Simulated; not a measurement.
**BeCo on a mismatched substrate**

All numbers below come from DFT PBEsol, scalar-relativistic, plane waves, PAW. Settings: 420 eV cutoff, 20×20×20 k-mesh, Gaussian smearing of 0.10 eV, collinear spin.

The relaxed crystal:

```
Be Co
1.0
     2.56590    0.00000    0.00000
     0.00000    2.56590    0.00000
     0.00000    0.00000    2.56590
Be Co
1 1
Cartesian
  0.0000 0.0000 0.0000
  1.2829 1.2829 1.2829
```

The a-b plane is strained alike in both directions, as on a substrate, while c and the atoms relax within the symmetry that the strain leaves. Stress is positive in compression; energies are free energies at the smearing used, per atom. In a metal the modulus and the response of c depend on the k mesh and the smearing, and in simple metals such as Al they can be off by tens of per cent.

| strain (%) | c (Å) | σ in plane (GPa) | ΔE (meV/atom) |
| --- | --- | --- | --- |
| -3.0 | 2.6427 | 11.56 | 17.80 |
| -2.0 | 2.6149 | 7.52 | 7.76 |
| -1.0 | 2.5892 | 3.66 | 1.90 |
| +0.0 | 2.5659 | -0.03 | 0.00 |
| +1.0 | 2.5436 | -3.47 | 1.86 |
| +2.0 | 2.5231 | -6.69 | 7.25 |
| +3.0 | 2.5035 | -9.66 | 15.92 |

Get the biaxial modulus twice, from the stresses and from the energies of the innermost pair.

From stress: M = −Δσ/Δε = (3.66 − (-3.47)) / 0.020 = 356 GPa. Two in-plane directions each store σε/2, so the energy density is Mε²: M = (mean ΔE)/(V ε²) = 1.88 meV / (8.447 Å³ × 0.010²) × 0.16022 GPa Å³/meV = 357 GPa. The two agree.

How well does Mε², with M from the stresses, predict the outermost points?

16.9 meV predicted against 17.8 computed at -3.0 %; 16.9 meV predicted against 15.9 computed at +3.0 %. Compression costs more than stretching, the usual sign of bonds that stiffen as they shorten.

How does c respond, and up to what thickness can a film with 1 % or 2 % misfit stay coherent on a thick substrate?

c answers with ε_c = −0.89 ε. In an isotropic solid that ratio is 2ν/(1 − ν), so ν = r/(2 + r) = 0.31. A film of thickness h stores Mε²h per area, 35.6 mJ/m² per nm at 1 %. The Matthews–Blakeslee balance for pure edge misfit dislocations, h = b/(8πf(1 + ν)) × (ln(h/b) + 1), with b taken as the in-plane vector a = 2.57 Å, solved by iteration, gives 2.6 nm at f = 1 % and 0.9 nm at 2 %. This is an isotropic estimate in which the moduli cancel; the real Burgers vector, glide system, anisotropy and slow kinetics can shift it by a factor of a few, mostly upward.

Wall-clock times with 2 atoms in the input, where recorded: PBEsol single point, 17 s; PBEsol cell relaxation (6 runs), 2.4 to 4.7 min each. They ran on one thread of Arm Neoverse V1. Launch command: `dft run input.yaml --threads 1 --pin off --max-ram 2560MiB --backend cpu --events-out ev --progress --plain --runs-dir out`. Each time covers all that its run computed. The hosts were shared, and the program was a development build.
